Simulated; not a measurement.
## CdO2: equation of state with PBEsol

Crystal: CdO2.

```
Cd O
1.0
     3.47623    0.00000    0.00000
    -1.73811    3.01050    0.00000
     0.00000    0.00000    4.14808
Cd O
1 2
Direct
  0.00000 0.00000 0.00000
  0.33333 0.66667 0.24422
  0.66667 0.33333 0.75578
```

The cell comes from a database or a generator and needn't be the stable form of this composition.

```
Program             : unnamed code
Task                : equation of state
Functional          : PBEsol
Potentials or basis : all-electron LAPW, scalar-relativistic
Basis error allowed : 0.001 eV/atom
k mesh              : 9 × 9 × 7
Occupations         : fermi-dirac, width 0.05 eV
Spin                : no spin polarisation
```

```
Equilibrium volume                        : 12.81 Å³/atom (rough: see the caveat)
Bulk modulus at fixed shape and positions : 118 GPa (rough)
```

Energy against volume, from the lowest point:
```
volume (Å³/atom)  energy (meV/atom)
          13.602               0.00
          13.891              12.53
          14.181              27.94
          14.470              45.84
          14.760              65.91
          15.049              87.85
          15.338             111.41
```

All runs of the series together: 42 s on 2 threads of AMD EPYC 9R45 96-Core Processor (Zen 5), on a shared host.

Caveat: the minimum lies near or beyond the end of the volumes run; the cell was scaled at fixed shape and fractional positions, which overstates the stiffness of a crystal with free parameters, most of all of layers and chains.
